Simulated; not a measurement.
Runs of the program on MnIr. Symmetry: P4/mmm, No. 123, tetragonal system. The conventional cell has a = 2.726 Å, b = 2.726 Å, c = 3.643 Å, α = 90.00°, β = 90.00°, γ = 90.00°. Around Ir (site symmetry 4/mmm) lie 8 Mn at 2.65 Å and 4 Ir at 2.73 Å. Around Mn (site symmetry 4/mmm) lie 8 Ir at 2.65 Å and 4 Mn at 2.73 Å.

```csv
task,level,spin,cell,k mesh,points for each segment of the path,gap on the mesh (eV),pressure (GPa),moment (μB),relaxed volume (Å³/atom)
band structure,PBEsol,"collinear, ferromagnetic start",as given,10 × 10 × 7,14,none,-20.2,1.56,-
band structure,revPBE,"collinear, ferromagnetic start",as given,10 × 10 × 7,14,none,4.1,2.65,-
relaxation of cell and atoms,RPBE,"collinear, ferromagnetic start",relaxed,10 × 10 × 7,-,none,0.0,1.51,(c)
relaxation of cell and atoms,PBEsol,"collinear, ferromagnetic start",relaxed,10 × 10 × 7,-,none,0.0,1.08,12.43
relaxation of cell and atoms,LDA,"collinear, ferromagnetic start",relaxed,10 × 10 × 7,-,none,0.0,(a),12.14
band structure,LDA,"non-collinear, ferromagnetic start, SOC",as given,7 × 7 × 5,14,none,-28.4,1.30,-
relaxation of cell and atoms,BLYP+D4,"collinear, ferromagnetic start",relaxed,10 × 10 × 7,-,none,0.0,1.18,(b)
```

Alike in all rows: potentials or basis built-in PAW; cutoff (eV) 420; smearing fermi-dirac 0.05 eV.

Question: Fill in the values left out.

Answer: (a) 0.94; (b) 12.78; (c) 13.23.

Caveats: the PAW data sets come from PBE, with cores solved anew for the run's functional, which leaves a small shift of forces and pressure; the starting moments weren't kept (some runs); the plane-wave basis is chosen anew once the cell has moved, so the energies of steps on either side of that aren't comparable (some runs); spin-orbit coupling is left out, which moves the levels of the heavy elements (some runs); the moment fell far below its start of 4 μB, so a state of higher moment may lie lower in energy (some runs); so large a pressure means that the cell lies far from this level's equilibrium, or that cutoff or potentials fall short (some runs); the volume moved by -10 % from the deposited cell, more than functionals usually miss (some runs).

A k mesh can miss the band edges, and rows without SOC leave out spin-orbit coupling on Ir.

A gap of «none» marks a metal or a gap under the smearing width.

Runs at the PBE level aren't shown here.

Wall time of the runs with 2 atoms in the input: PBEsol band structure, 15 s; LDA band structure with spin-orbit coupling, 44 s; LDA cell relaxation, 55 s; BLYP+D4 cell relaxation, 61 s; PBEsol cell relaxation, 72 s; revPBE band structure, 75 s; RPBE cell relaxation, 96 s. They ran on 2 threads of Intel Xeon at 2.5 GHz (Skylake/Cascade Lake). Launch command: `dft run input.yaml --threads 2 --pin off --max-ram 5632MiB --backend cpu --events-out ev --progress --plain --runs-dir out`. This isn't a like-for-like benchmark. The hosts were shared, so the times are rough. The program was a development build.
